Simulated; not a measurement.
Runs of the program on ScAs. Symmetry: Fm-3m, No. 225, cubic system. The conventional cell has a = 5.464 Å, b = 5.464 Å, c = 5.464 Å, α = 90.00°, β = 90.00°, γ = 90.00°. As (site symmetry m-3m) is surrounded by 6 Sc at 2.73 Å. Sc (site symmetry m-3m) has 6 As at 2.73 Å as nearest neighbours.

```csv
task,level,spin,cell,points for each segment of the path,gap on the mesh (eV),pressure (GPa),relaxed volume (Å³/atom)
relaxation of cell and atoms,PBE0,off,relaxed,-,-,0.0,20.39
single point,PBE0,"SOC, no magnetisation",as given,-,-,(a),-
band structure,HSEsol,off,as given,4,none,-2.4,-
relaxation of cell and atoms,HSE03,off,relaxed,-,none,0.0,20.46
```

Alike in all rows: potentials or basis built-in PAW; k mesh 4 × 4 × 4; cutoff (eV) 420; smearing fermi-dirac 0.05 eV; the mesh is coarse, so values aren't converged.

**Question.** Estimate the missing entries.

**Answer.** (a) -0.1.

Caveats: all runs use coarse meshes; the PAW data sets come from PBE, with cores solved anew for the run's functional, which leaves a small shift of forces and pressure; the plane-wave basis is chosen anew once the cell has moved, so the energies of steps on either side of that aren't comparable (some runs); the thresholds are loose for stress (some runs).

A k mesh can miss the band edges, and rows without SOC leave out spin-orbit coupling on As.

A gap of «none» marks a metal or a gap under the smearing width.

Wall time of the runs with 2 atoms in the input: PBE0 cell relaxation, 9.6 s; HSE03 cell relaxation, 18 s; PBE0 single point with spin-orbit coupling, 39 s; HSEsol band structure, 51 s. They ran on 2 threads of Intel Xeon 6975P-C (Granite Rapids) or Intel Xeon Platinum 8488C (Sapphire Rapids). This isn't a like-for-like benchmark. The hosts were shared with other jobs. The program was a development build.
